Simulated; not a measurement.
A run of the program is set up as follows.

input.yaml

```yaml
crystal:
  lattice:
    - [2.0336522388, 1.1741296675, 7.4869391029]
    - [-2.0336522388, 1.1741296675, 7.4869391029]
    - [0.0, -2.348259335, 7.4869391029]
  atoms:
    - { symbol: Tl, position: [0.5, 0.5, 0.5] }
    - { symbol: Gd, position: [0.0, 0.0, 0.0], spin: 7.0 }
    - { symbol: S, position: [0.73334966, 0.73334966, 0.73334966] }
    - { symbol: S, position: [0.26665034, 0.26665034, 0.26665034] }
hamiltonian:
  xc: lda
  pseudopotentials: { kind: paw }
  hubbard: { sites: [{ species: Gd, l: f, u_eff: 3.0 }] }
magnetization:
  spin_polarized: true
kpoints:
  mp_grid: { grid: [8, 8, 8] }
scf:
  occupations: { method: fermi_dirac, width: 0.05 }
output:
  forces: true
  stress: true
  eigenvalues: true
  write_density: true
  write_potential: true
  elf: true
  volumetric_format: npy
relax:
  f_tol: 0.01
  max_steps: 40
  cell: { stress_tol: 0.05 }
```

Potentials or basis: built-in PAW.

Run with:

```console
$ dft run input.yaml --threads 2 --pin off --max-ram 5632MiB --backend cpu --events-out ev --progress --plain --runs-dir out
```

Q: Estimate the relaxed volume.

A: 24.68 Å³/atom.

Q: Predict the space group after relaxing (to 0.05 Å).

A: R-3m (No. 166).

Q: What does it give for the absolute moment?

A: 7.12 μB per cell.

Q: Predict the site moments.

A: Tl -0.00; Gd +6.94; S -0.02 μB.

Eigenvalues of the final occupation matrices:
```
  site  spin  trace                         eigenvalues
site 1     1   6.99  1.00 1.00 1.00 1.00 1.00 1.00 1.00
site 1     2   0.07  0.00 0.01 0.01 0.01 0.02 0.02 0.02
```

Caveat: the magnetic or orbital state may not be the lowest; spin-orbit coupling is left out, which as a rule narrows the gap of such compounds by several tenths of an eV; a cell with one magnetic atom can't hold antiferromagnetic order, which such compounds often take; the PAW data sets come from PBE, with cores solved anew for the run's functional, which leaves a small shift of forces and pressure. The state reached can hang on the start; a lower one may exist.

The LDA+U cell relaxation behind this (4 atoms in its input) took 2.2 min of wall time on 2 threads of Arm Neoverse V1, with a peak memory of 0.79 GiB. The host was shared, and the program was a development build.
